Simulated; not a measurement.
Where the states of In$_{2}$Ag lie

```yaml
crystal:
  lattice:
    - [-3.43450, 3.43450, 2.80200]
    - [3.43450, -3.43450, 2.80200]
    - [3.43450, 3.43450, -2.80200]
  atoms:
    - { symbol: In, position: [0.15800, 0.65800, 0.81600] }
    - { symbol: In, position: [0.65800, 0.84200, 0.50000] }
    - { symbol: In, position: [0.84200, 0.34200, 0.18400] }
    - { symbol: In, position: [0.34200, 0.15800, 0.50000] }
    - { symbol: Ag, position: [0.75000, 0.75000, 0.00000] }
    - { symbol: Ag, position: [0.25000, 0.25000, 0.00000] }
```

The conventional cell has a = 6.869 Å, b = 6.869 Å, c = 5.604 Å, α = 90.00°, β = 90.00°, γ = 90.00°. In (atom 1) is surrounded by 4 Ag at 2.94 Å and 3 In at 3.07 to 3.32 Å. Ag (atom 5) is surrounded by 2 Ag at 2.80 Å and 8 In at 2.94 Å.

The cell is COD entry 1509416, as deposited and not checked against the literature; nothing was relaxed. It is an old determination, and later ones may differ.

Spin–orbit coupling is left out, though it moves levels of the heavy atoms by tenths of an eV or more.

Method: DFT, PBE, all-electron LAPW, scalar-relativistic.

Numerical set-up: a Γ-centred 8×8×7 k mesh, Fermi–Dirac smearing of 0.03 eV, basis error target 1 meV/atom, no spin polarisation; this mesh doesn't keep the crystal's whole symmetry, which leaves small spurious terms.

Question: Where is the centre of the filled Ag 4d states between -14 eV and the top of the filled states?

Answer: -5.18 eV from the Fermi level.

Question: Tabulate the density of states.

Answer: States per eV and cell, averaged over 0.6 eV, from -5.8 to 3.6 eV, with energies (bin centres) from the Fermi level; empty bins are left out. The partial columns, the largest 3 alone, are projections on Löwdin-orthogonalised atomic shells (those that the program's projection atoms carry: the occupied ones and, for some elements, an empty d or f shell; other empty shells have no column), summed over atoms of an element. Weights on diffuse s and p shells depend on that basis and aren't pure angular character.
| E (eV) | total | Ag 4d | In 5p | In 5s |
| --- | --- | --- | --- | --- |
| -5.6 | 7.28 | 6.33 | 0.59 | 0.24 |
| -5.0 | 12.69 | 11.35 | 0.85 | 0.20 |
| -4.4 | 6.17 | 4.91 | 0.59 | 0.48 |
| -3.8 | 2.52 | 0.92 | 0.73 | 0.72 |
| -3.2 | 2.53 | 0.58 | 0.80 | 0.98 |
| -2.6 | 1.41 | 0.21 | 0.59 | 0.52 |
| -2.0 | 2.20 | 0.26 | 1.36 | 0.42 |
| -1.4 | 2.35 | 0.20 | 1.48 | 0.50 |
| -0.8 | 2.12 | 0.13 | 1.43 | 0.40 |
| -0.2 | 2.51 | 0.14 | 1.70 | 0.46 |
| 0.4 | 2.02 | 0.10 | 1.31 | 0.43 |
| 1.0 | 2.32 | 0.10 | 1.39 | 0.60 |
| 1.6 | 2.31 | 0.09 | 1.37 | 0.59 |
| 2.2 | 2.34 | 0.07 | 1.43 | 0.51 |
| 2.8 | 2.99 | 0.08 | 1.84 | 0.52 |
| 3.4 | 2.51 | 0.06 | 1.62 | 0.28 |

Timing: the run behind this (6 atoms in its input) took 3.2 min of wall time on 2 threads (processor not recorded). The program was a development build.
